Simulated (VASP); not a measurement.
# RbCl (Pm-3m) in VASP: a series of runs, part 2 of 2

VASP 6.6.1. The steps go on from the part before.

**4. Single point, PBE (the relaxed cell repeated 2 times)**

File INCAR:

```
SYSTEM = RbCl
  ALGO = Normal
  EDIFF = 1E-6
  ENCUT = 520
  GGA = PE
  ISIF = 2
  ISMEAR = 0
  LASPH = .True.
  LCHARG = .False.
  LREAL = .False.
  LWAVE = .False.
  NBANDS = 24
  NELM = 80
  PREC = Accurate
  SIGMA = 0.05
```

File KPOINTS:

```
k-points
0
Gamma
  6 6 4
  0 0 0
```

File POSCAR:

```
RbCl
1.0
    3.9984791272      0.0000000000      0.0000000000
    0.0000000000      3.9984791272      0.0000000000
    0.0000000000      0.0000000000      7.9969582543
Rb Cl
2 2
Direct
    0.0000000000      0.0000000000      0.0000000000
    0.0000000000      0.0000000000      0.5000000000
    0.5000000000      0.5000000000      0.2500000000
    0.5000000000      0.5000000000      0.7500000000
```

Potentials or basis: VASP PAW PBE potentials, release 64 (Rb_sv, Cl).

On the command line:

```bash
> cat potpaw_PBE.64/Rb_sv/POTCAR potpaw_PBE.64/Cl/POTCAR > POTCAR
> mpirun -np 1 vasp_std > vasp.out
```

OUTCAR:

```text
SYSTEM = RbCl
   EDIFF = 1E-6
   ENCUT = 520
   GGA = PE
   ISIF = 2
   ISMEAR = 0
   LASPH = .True.
   LREAL = .False.
   NELM = 80
   PREC = Accurate

 ion  position               nearest neighbor table
   1  0.000  0.000  0.000-   3 3.46   4 3.46   3 3.46   4 3.46   3 3.46   4 3.46   3 3.46   4 3.46
                             2 4.00   2 4.00   2 5.65   2 5.65   2 5.65   2 5.65   2 5.65   2 5.65
   2  0.000  0.000  0.500-   3 3.46   4 3.46   3 3.46   4 3.46   3 3.46   4 3.46   3 3.46   4 3.46
                             1 4.00   1 4.00   1 5.65   1 5.65   1 5.65   1 5.65   1 5.65   1 5.65
   3  0.500  0.500  0.250-   1 3.46   2 3.46   1 3.46   2 3.46   1 3.46   2 3.46   1 3.46   2 3.46

   4  0.500  0.500  0.750-   1 3.46   2 3.46   1 3.46   2 3.46   1 3.46   2 3.46   1 3.46   2 3.46

  LATTYP: Found a simple tetragonal cell.
 ALAT       =     3.9984791272
 C/A-ratio  =     2.0000000000

  Lattice vectors:

 A1 = (   3.9984791272,   0.0000000000,   0.0000000000)
 A2 = (   0.0000000000,   3.9984791272,   0.0000000000)
 A3 = (   0.0000000000,   0.0000000000,   7.9969582543)

Analysis of symmetry for initial positions (statically):
=====================================================================
 Subroutine PRICEL returns following result:

  LATTYP: Found a simple cubic cell.
 ALAT       =     3.9984791272

  Lattice vectors:

 A1 = (   3.9984791272,   0.0000000000,   0.0000000000)
 A2 = (   0.0000000000,   3.9984791272,   0.0000000000)
 A3 = (   0.0000000000,   0.0000000000,   3.9984791272)

   2 primitive cells build up your supercell.

 Routine SETGRP: Setting up the symmetry group for a
 simple tetragonal supercell.

 Subroutine GETGRP returns: Found 16 space group operations
 (whereof 16 operations were pure point group operations)
 out of a pool of 16 trial point group operations.

The static configuration has the point symmetry D_4h.

[... 139 lines left out ...]
   IALGO  =     38    algorithm
   IMIX   =      4    mixing-type and parameters
     AMIX     =   0.40;   BMIX     =  1.00
     AMIX_MAG =   1.60;   BMIX_MAG =  1.00
  volume/ion in A,a.u.               =      31.96       215.70
  Fermi-wavevector in a.u.,A,eV,Ry     =   1.031700  1.949630 14.482101  1.064404
  Thomas-Fermi vector in A             =   2.165861
   LORBIT       =      0    0 simple, 1 ext, 2 COOP (PROOUT), +10 PAW based schemes
   GGA     = PE    functional components
   LHFCALC =     F    Hartree Fock is set to
   AEXX    =    0.0000 exact exchange contribution
   IVDW    =     0    specifies the selected vdW correction
   LEPSILON=     F    determine dielectric tensor
   LRPA    =     F    only Hartree local field effects (RPA)
 non-spin polarized calculation
 Gauss-broadening in eV      SIGMA  =   0.05
  energy-cutoff  :      520.00
  volume of cell :      127.85
 maximum number of plane-waves:      3494
 NGX is ok and might be reduce to    30
   NGX = 15   NGY = 15   NGZ = 29

 number of electron      31.9999996 magnetization

 Free energy of the ion-electron system (eV)
  ---------------------------------------------------
  ext. energy  EPLUGINS =         0.00000000
  ---------------------------------------------------
  free energy    TOTEN  =       -13.10655076 eV

  energy without entropy =      -13.10655076  energy(sigma->0) =      -13.10655076

 E-fermi :  -0.6503     XC(G=0):  -7.9520

 val. band max:       -0.9614387236   @ k =   0.5000   0.0000   0.0000
 cond. band min:       3.8023142941   @ k =   0.0000   0.0000   0.0000
 fundamental gap:      4.7637530177
 Fermi energy:        -0.6503462281

 k-point     1 :       0.0000    0.0000    0.0000
  band No.  band energies     occupation
      1     -25.6005      2.00000
      2     -25.5713      2.00000
      3     -13.3001      2.00000
      4     -13.2859      2.00000
      5      -9.7311      2.00000
      6      -9.5327      2.00000
[... 637 lines left out ...]
     23       8.5484      0.00000
     24       8.5527      0.00000

 [... further k-points ...]

------------------------ aborting loop because EDIFF is reached ----------------------------------------

  FORCE on cell =-STRESS in cart. coord.  units (eV):
  Direction    XX          YY          ZZ          XY          YZ          ZX
  --------------------------------------------------------------------------------------
  -------------------------------------------------------------------------------------
  Total        0.0398775      0.0398775      0.0394003      0.0000000      0.0000000     -0.0000000
  in kB        0.4997165      0.4997165      0.4937372      0.0000000      0.0000000     -0.0000000
  external PRESSURE =       0.4977234 kB  Pullay stress =       0.0000000 kB

 VOLUME and BASIS-vectors are now :
 -----------------------------------------------------------------------------
  energy-cutoff  :      520.00
  volume of cell :      127.85
      direct lattice vectors                 reciprocal lattice vectors
     3.998479127  0.000000000  0.000000000     0.250095091  0.000000000  0.000000000
     0.000000000  3.998479127  0.000000000     0.000000000  0.250095091  0.000000000
     0.000000000  0.000000000  7.996958254     0.000000000  0.000000000  0.125047545

 POSITION                                       TOTAL-FORCE (eV/Angst)
 -----------------------------------------------------------------------------------
      0.00000      0.00000      0.00000         0.000000     -0.000000     -0.000000
      0.00000      0.00000      3.99848         0.000000     -0.000000     -0.000000
      1.99924      1.99924      1.99924        -0.000000      0.000000      0.000000
      1.99924      1.99924      5.99772         0.000000      0.000000      0.000000
 -----------------------------------------------------------------------------------
    total drift:                                0.000000      0.000000      0.000000

  FREE ENERGIE OF THE ION-ELECTRON SYSTEM (eV)
  ---------------------------------------------------
  free  energy   TOTEN  =       -13.1065507571 eV

  energy  without entropy=      -13.1065507571  energy(sigma->0) =      -13.10655076
```

stdout:

```text
POSCAR found type information on POSCAR RbCl
 POSCAR found :  2 types and       4 ions
 scaLAPACK will be used
 LDA part: xc-table for (Slater+PW92), standard interpolation
 POSCAR, INCAR and KPOINTS ok, starting setup
 FFT: planning ... GRIDC
 FFT: planning ... GRID_SOFT
 FFT: planning ... GRID
 WAVECAR not read
 entering main loop
```

It took 60 s on 1 thread of Intel Xeon Platinum 8488C (Sapphire Rapids), shared host; peak memory 0.25 GiB.

Results:

```
Free energy            : -13.1066 eV
Pressure               : 0.0 GPa
Band gap on the k mesh : 4.76 eV
```

Levels at points of the mesh, in eV from the valence-band top:
```csv
k point,band 12,band 13,band 14,band 15,band 16,band 17,band 18,band 19,band 20,band 21
"(0.00, 0.00, 0.00)",-0.18,-0.18,-0.10,-0.10,-0.10,4.76,6.27,6.27,7.53,7.86
"(0.50, 0.00, 0.00)",-0.80,-0.80,-0.18,-0.18,0.00,6.16,6.88,7.53,7.86,8.07
"(0.50, 0.50, 0.00)",-1.11,-1.11,-0.80,-0.80,0.00,6.16,6.88,8.81,8.81,9.48
"(0.00, 0.00, 0.50)",-0.84,-0.14,-0.14,-0.14,-0.14,6.02,6.02,6.74,6.74,7.38
"(0.50, 0.00, 0.50)",-1.11,-0.52,-0.52,-0.09,-0.09,6.87,6.87,7.48,7.48,8.94
"(0.50, 0.50, 0.50)",-0.96,-0.96,-0.96,-0.61,-0.61,7.44,7.44,8.16,8.16,8.86
```

A k mesh can miss the band edges.

**5. Overview**

```csv
task,cell,k mesh,cutoff (eV),smearing,gap on the mesh (eV),pressure (GPa)
single point,"Pm-3m, 31.96 Å³/atom",6 × 6 × 6,520,gaussian 0.02 eV,4.76,0.0
relaxation of cell and atoms,relaxed,6 × 6 × 6,600,gaussian 0.02 eV,4.75,0.0
single point,the relaxed cell repeated 2 times,6 × 6 × 4,520,gaussian 0.05 eV,4.76,0.0
```

Alike in all rows: level PBE; potentials or basis VASP PAW PBE potentials, release 64 (Rb_sv, Cl); no spin polarisation.

Absolute energies hang on the potentials; compare differences alone.
